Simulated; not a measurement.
TiNi:

```
Ni Ti
1.0
     2.98807    0.00000    0.00000
     0.00000    2.98807    0.00000
     0.00000    0.00000    2.98807
Ni Ti
1 1
Cartesian
  0.0000 0.0000 0.0000
  1.4940 1.4940 1.4940
```

The cell comes from a database or a generator and needn't be the stable form of this composition.

Base run:

- Program: an electronic-structure code
- Functional: PBEsol
- Potentials or basis: built-in PAW
- Cutoff: 420 eV (not typed: the program's choice for these potentials)
- k mesh: 9 × 9 × 9
- Occupations: fermi-dirac, width 0.05 eV
- Spin: collinear spin, ferromagnetic start
- Starting moments: [1.0, 1.0] μB

Its results: band gap on the k mesh none (metal or under the smearing width); pressure -3.1 GPa; net moment 0.00 μB per cell.

Problem. After a change of settings the same cell gave: band gap on the k mesh none (metal or under the smearing width); pressure 8.1 GPa; net moment 0.00 μB per cell. Which change was it?
A. functional from PBEsol to HSE03; k mesh from 9 × 9 × 9 to 5 × 5 × 5
B. functional from PBEsol to RPBE
C. functional from PBEsol to LDA

Solution. B.

RPBE binds less tightly than PBEsol, so the same cell stands under more pressure.

Caveats: the PAW data sets come from PBE, with cores solved anew for the run's functional, which leaves a small shift of forces and pressure; the starting moments weren't kept.

Runs at the PBE level aren't shown here.

Wall time of the runs with 2 atoms in the input: RPBE band structure, 1.5 s; LDA band structure, 1.6 s; PBEsol band structure, 1.6 s; HSE03 band structure, 3 min. They ran on 2 threads of AMD EPYC 9R45 (Zen 5) or Intel Xeon Platinum 8259CL (Skylake/Cascade Lake). This isn't a like-for-like benchmark. The hosts were shared with other jobs. The program was a development build.
